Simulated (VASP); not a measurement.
Wanted: the native input for a VASP 6.6.1 run.

```yaml
Task: band structure
Functional: PBE
Potentials_or_basis: VASP PAW PBE potentials, release 54 (Ti_sv, Si)
Cutoff: 600 eV
k_mesh: 7 × 10 × 10
Occupations: fermi-dirac, width 0.05 eV
Spin: no spin polarisation
Further_INCAR_settings: ALGO = Normal; EDIFF = 1e-06
```

The structure of TiSi lies in POSCAR:

```
TiSi
1.0
    3.7989490000      0.0000000000      0.0000000000
    0.0000000000      1.8066970000      2.1394810000
    0.0000000000     -1.8066970000      2.1394810000
Ti Si
1 1
Direct
    0.0000000000      0.0448360000      0.0448360000
    0.5000000000      0.5566640000      0.5566640000
```

The cell comes from a database or a generator and needn't be the stable form of this composition.

The input as run:

INCAR

```
PREC = Accurate
ENCUT = 600
EDIFF = 1E-6
ISMEAR = -1
SIGMA = 0.05
LREAL = False
LASPH = True
NELM = 80
ALGO = Normal
ISIF = 2
LWAVE = False
LCHARG = False
LMAXMIX = 4
GGA = PE
```

KPOINTS

```
Automatic mesh
0
Gamma
  7 10 10
```

KPOINTS_OPT

```
path GXSRAZGYX1A1TY,ZT
20
line-mode
reciprocal
 0.0000000000  0.0000000000  0.0000000000  G
 0.0000000000  0.4282763720 -0.4282763720  X

 0.0000000000  0.4282763720 -0.4282763720  X
 0.0000000000  0.0000000000 -0.5000000000  S

 0.0000000000  0.0000000000 -0.5000000000  S
-0.5000000000  0.0000000000 -0.5000000000  R

-0.5000000000  0.0000000000 -0.5000000000  R
-0.5000000000  0.4282763720 -0.4282763720  A

-0.5000000000  0.4282763720 -0.4282763720  A
-0.5000000000  0.0000000000  0.0000000000  Z

-0.5000000000  0.0000000000  0.0000000000  Z
 0.0000000000  0.0000000000  0.0000000000  G

 0.0000000000  0.0000000000  0.0000000000  G
 0.0000000000 -0.5000000000 -0.5000000000  Y

 0.0000000000 -0.5000000000 -0.5000000000  Y
 0.0000000000 -0.4282763720 -0.5717236280  X1

 0.0000000000 -0.4282763720 -0.5717236280  X1
-0.5000000000 -0.4282763720 -0.5717236280  A1

-0.5000000000 -0.4282763720 -0.5717236280  A1
-0.5000000000 -0.5000000000 -0.5000000000  T

-0.5000000000 -0.5000000000 -0.5000000000  T
 0.0000000000 -0.5000000000 -0.5000000000  Y

-0.5000000000  0.0000000000  0.0000000000  Z
-0.5000000000 -0.5000000000 -0.5000000000  T
```

Potentials or basis: VASP PAW PBE potentials, release 54 (Ti_sv, Si).

The run is started by

```console
$ cat potpaw_PBE.54/Ti_sv/POTCAR potpaw_PBE.54/Si/POTCAR > POTCAR
$ mpirun -np 1 vasp_std > vasp.out
```

Results of the run:

| Item | Value |
| --- | --- |
| Pressure | -0.2 GPa |
| Largest force | 0.045 eV/Å |
| Band gap along the path | none (metal or under the smearing width) |

Run time: 50 s on 1 thread of Intel(R) Xeon(R) Platinum 8488C (Sapphire Rapids), on a shared host, peak memory 0.22 GiB.
